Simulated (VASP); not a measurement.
Crystal: BaO.

```xyz
8
Lattice="5.5000 0.0000 0.0000 0.0000 5.5000 0.0000 0.0000 0.0000 5.5000" Properties=species:S:1:pos:R:3 pbc="T T T"
Ba    0.0000    0.0000    0.0000
Ba    0.0000    2.7500    2.7500
Ba    2.7500    0.0000    2.7500
Ba    2.7500    2.7500    0.0000
O     2.7500    0.0000    0.0000
O     0.0000    2.7500    0.0000
O     0.0000    0.0000    2.7500
O     2.7500    2.7500    2.7500
```

- Program: VASP 6.6.1
- Task: relaxation of cell and atoms
- Functional: vdW-DF2
- Potentials or basis: VASP PAW PBE potentials, release 64 (Ba_sv, O)
- Cutoff: 600 eV
- k mesh: 5 × 5 × 5
- Occupations: gaussian, width 0.05 eV
- Spin: no spin polarisation

At the start: pressure 9.1 GPa; volume 20.80 Å³/atom.

Q: Where does the relaxation end?

A: Over 3 steps the energy falls by 61.5 meV/atom and the volume is 23.19 Å³/atom (+11.5 %); space group Fm-3m (No. 225, to 0.05 Å).

The path:
```tsv
step	energy change (eV)	largest force (eV/Å)	pressure (GPa)	volume (Å³)
1	0.0000	0.0000	9.09	166.38
2	-0.3749	0.0000	-3.26	196.44
3	-0.4920	0.0000	0.02	185.51
```

Final structure:
```yaml
crystal:
  lattice:
    - [5.70320, 0.00000, 0.00000]
    - [0.00000, 5.70320, 0.00000]
    - [0.00000, 0.00000, 5.70320]
  atoms:
    - { symbol: Ba, position: [0.00000, 0.00000, 0.00000] }
    - { symbol: Ba, position: [0.00000, 0.50000, 0.50000] }
    - { symbol: Ba, position: [0.50000, 0.00000, 0.50000] }
    - { symbol: Ba, position: [0.50000, 0.50000, 0.00000] }
    - { symbol: O, position: [0.50000, 0.00000, 0.00000] }
    - { symbol: O, position: [0.00000, 0.50000, 0.00000] }
    - { symbol: O, position: [0.00000, 0.00000, 0.50000] }
    - { symbol: O, position: [0.50000, 0.50000, 0.50000] }
```

Caveat: the PAW data sets were made with another functional, which shifts forces and pressure a little; the volume moved by +11 % from the deposited cell, more than functionals usually miss.

The vdW-DF2 cell relaxation behind this (8 atoms in its input) needed 11 min of wall time on one MPI rank of Intel Xeon Platinum 8559C (Emerald Rapids). The host was shared with other jobs, which can slow a run.
